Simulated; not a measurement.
## TiO2: a faulty run and its cure

The input below was meant for crystalline TiO2, with PBE, plane waves and PAW.

```yaml
crystal:
  lattice:
    - [2.706034, -2.706655, 0.0]
    - [2.706034, 2.706655, 0.0]
    - [-2.633531, 0.0, 4.796637]
  atoms:
    - { symbol: Ti, position: [0.13411, 0.86589, 0.25] }
    - { symbol: Ti, position: [0.86589, 0.13411, 0.75] }
    - { symbol: O, position: [0.331221, 0.088755, 0.667149] }
    - { symbol: O, position: [0.668779, 0.911245, 0.332851] }
    - { symbol: O, position: [0.911245, 0.668779, 0.832851] }
    - { symbol: O, position: [0.088755, 0.331221, 0.167149] }
basis:
  ecutwfc: 420
kpoints:
  mp_grid: { grid: [8, 8, 6] }
hamiltonian:
  xc: pbe
scf:
  occupations: { method: fermi_dirac, width: 1.04 }
output:
  forces: true
  stress: true
  eigenvalues: true
```

Command:

```bash
dft run input.yaml --threads 1 --pin off --max-ram 2560MiB --backend cpu --events-out ev --progress --plain --runs-dir out
```

The program printed (HF is the Harris–Foulkes energy, dr2 the density residual in eV):

```text
band count auto-derived: 42 (N_el = 48.0; filled up to band 24; 30 by the electrons, moments and atoms)
Pseudopotential: Ti, paw, valence charge 12, recommended cutoff 420 eV (normal)
Pseudopotential: O, paw, valence charge 6, recommended cutoff 420 eV (normal)
Crystal: 6 atoms, lattice volume = 70.264 Å³
Basis set: ecut = 420 eV, 1363 PW (Γ), exchange–correlation on 54×54×80 points (8 copies of the dense FFT grid, shifted against one another)
Bands: 42, of which v1, the nominal top of the filled ones, is band 24 counted from 1 (23 counted from 0)
Symmetry: 4 space group operations
Space group: C2/c (ITA 15), of the structure as read, at distance tolerance 4.1e-5 Å
k-points: 114 of 384
Initial density: superposition of atomic densities, corrected by the library's trained network
SCF iter   1: HF=-7280.434936 eV  Δρ=6.26e-2  dr2=3.31e0
SCF iter   2: HF=-7280.019064 eV  Δρ=2.64e-2  dr2=4.45e-1
SCF iter   3: HF=-7279.952137 eV  Δρ=2.12e-3  dr2=2.01e-3
SCF iter   4: HF=-7279.952039 eV  Δρ=4.30e-4  dr2=6.21e-5
SCF iter   5: HF=-7279.951956 eV  Δρ=6.86e-5  dr2=1.03e-6
SCF iter   6: F=-7279.951958 eV  HF=-7279.951958 eV  Δρ=9.68e-6  dr2=3.80e-8
SCF 1 converged in 6 iterations: F = -7279.951958 eV  dr2 = 3.80e-8
SCF converged after 6 iterations
Free energy (F): -7279.951958 eV
E sigma→0 (E₀):  -7276.306689 eV
Entropy (-TS):   -7.290537 eV (-1215.089 meV/atom)
Fermi energy:    8.417138 eV
--- Forces (eV/Å), atoms counted from 1 ---
  atom   1  Ti     0.00000000     0.29146139     0.00000000
  atom   2  Ti     0.00000000    -0.29146139     0.00000000
  atom   3  O     -0.10904410     0.10874873     0.28582574
  atom   4  O      0.10904410    -0.10874873    -0.28582574
  atom   5  O      0.10904410     0.10874873    -0.28582574
  atom   6  O     -0.10904410    -0.10874873     0.28582574
--- Stress (GPa, compression-positive) ---
       11.035523       0.000000       0.675272
        0.000000      10.935433       0.000000
        0.675272       0.000000      11.460228
  P = ⅓ Tr σ = 11.1437 GPa (111.437 kbar)
```

Question: What is the cause?
A. Fixed occupations on a metal
B. A charge on a gapped cell under fixed occupations
C. A smearing wider than the gap allows
D. Too few SCF iterations allowed
E. A relaxation cut at too few steps

Answer: C. The width is not small against the gap, so it moves electrons across it. The cure is a narrow smearing or fixed occupations.

Fix:

```diff
 scf:
-  occupations: { method: fermi_dirac, width: 1.04 }
+  occupations: { method: gaussian, width: 0.02 }
```

Result of the mended run: a pressure of -1.66 GPa, a largest force of 0.128 eV/Å, a gap on the mesh of 2.07 eV. The faulty run's energy lay 197 meV per atom higher.

The mended run took 37 s on 1 thread of Intel(R) Xeon(R) Processor @ 2.50GHz (Skylake/Cascade Lake), on a shared host, peak memory 0.47 GiB.